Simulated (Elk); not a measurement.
# Cu: equation of state with PBE

The system is Cu.

```
CELL_PARAMETERS angstrom
-1.44279 1.44279 1.37608
1.44279 -1.44279 1.37608
1.44279 1.44279 -1.37608
ATOMIC_POSITIONS crystal
Cu 0.00000 0.00000 0.00000
```

This isn't the form of Cu at room conditions, which is fcc.

```
Program             : Elk 11.2.3 (patched build)
Task                : equation of state
Functional          : PBE
Potentials or basis : APW+lo converged
rgkmax              : 10
k mesh              : 13 × 13 × 13
Occupations         : fermi-dirac, width 0.05 eV
Spin                : no spin polarisation
Muffin-tin radii    : Cu 2.17 bohr
gmaxvr              : 20
lmaxapw             : 10
lmaxo               : 8
nrmtscf             : 1.5
nxlo                : 2
lorbcnd             : yes
nempty              : 8
epspot              : 1e-06
epsengy             : 1e-05
maxscl              : 120
tforce              : yes
```

```
Equilibrium volume                        : 12.01 Å³/atom
Bulk modulus at fixed shape and positions : 138 GPa
Pressure derivative of the bulk modulus   : 5.1
```

Energy against volume, from the lowest point:
| volume (Å³/atom) | energy (meV/atom) |
| --- | --- |
| 10.771 | 67.91 |
| 11.000 | 43.04 |
| 11.229 | 24.53 |
| 11.458 | 11.55 |
| 11.687 | 3.54 |
| 11.916 | 0.00 |
| 12.146 | 0.37 |

All runs of the series together: 2.6 min on 4 threads of Arm Neoverse V1, with other jobs on the host.

Caveat: the cell was scaled at fixed shape and fractional positions, which overstates the stiffness of a crystal with free parameters, most of all of layers and chains.
